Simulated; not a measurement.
MoSe2: do energies and stresses tell the same story?

Theory: DFT PBE+D3(BJ), scalar-relativistic, plane waves, PAW.

Settings: cutoff 420 eV, Γ-centred mesh 12×12×2 on the computed 6-atom cell, Gaussian smearing of 0.02 eV; no spin polarisation.

Relaxed cell: P6_3/mmc, a = 3.277 Å, b = 3.277 Å, c = 12.740 Å, α = 90.00°, β = 90.00°, γ = 120.00°, 6 atoms in the primitive cell.

Energies at zero smearing and pressures from the stress tensor, at volumes with shape and atoms relaxed:
| V (Å³/atom) | E − E(first) (meV/atom) | P (GPa) |
| --- | --- | --- |
| 17.373 | 0.00 | 10.57 |
| 17.966 | -31.99 | 6.87 |
| 18.558 | -51.74 | 3.93 |
| 19.150 | -61.89 | 1.66 |
| 19.742 | -64.77 | 0.00 |
| 20.335 | -62.39 | -1.16 |
| 20.927 | -56.55 | -1.93 |
| 21.717 | -45.73 | -2.36 |

Question: Check P = −dE/dV between neighbouring volumes, and get the bulk modulus from the pressures alone.

Answer: With 1 eV/Å³ = 160.2 GPa:
| middle V (Å³/atom) | −ΔE/ΔV (GPa) | mean P (GPa) |
| --- | --- | --- |
| 17.669 | 8.654 | 8.719 |
| 18.262 | 5.342 | 5.397 |
| 18.854 | 2.747 | 2.795 |
| 19.446 | 0.780 | 0.830 |
| 20.038 | -0.644 | -0.580 |
| 20.631 | -1.582 | -1.542 |
| 21.322 | -2.195 | -2.142 |

The two differ by 0.06 GPa at most. The mean of two end pressures misses the average over a step by about ΔV² P″/12, up to 0.07 GPa here; with that taken off 0.02 GPa remains. Around V = 19.742 Å³/atom, the two neighbours give B = −V ΔP/ΔV = 19.742 × 2.82 / 1.185 = 47.0 GPa, against B0 = 45.5 GPa from the Birch–Murnaghan fit of the energies, which describes these points poorly (B0' = 10.5).

A ferromagnetic start lost its moments in a first run, so spin was left out; other magnetic orders weren't tried.

Wall times with 6 atoms in the input, where recorded: PBE+D3(BJ) cell relaxation, 24 s on one thread of Intel Xeon Platinum 8259CL (Skylake/Cascade Lake); PBE+D3(BJ) fixed-volume relaxation (7 runs), 69 s to 2 min each on one thread of Intel Xeon at 2.7 GHz; PBE+D3(BJ) single point, 2.4 min on one thread of Intel Xeon at 2.7 GHz. The times give a sense of scale, and aren't a controlled comparison. The hosts were shared with other jobs. The program was a development build.
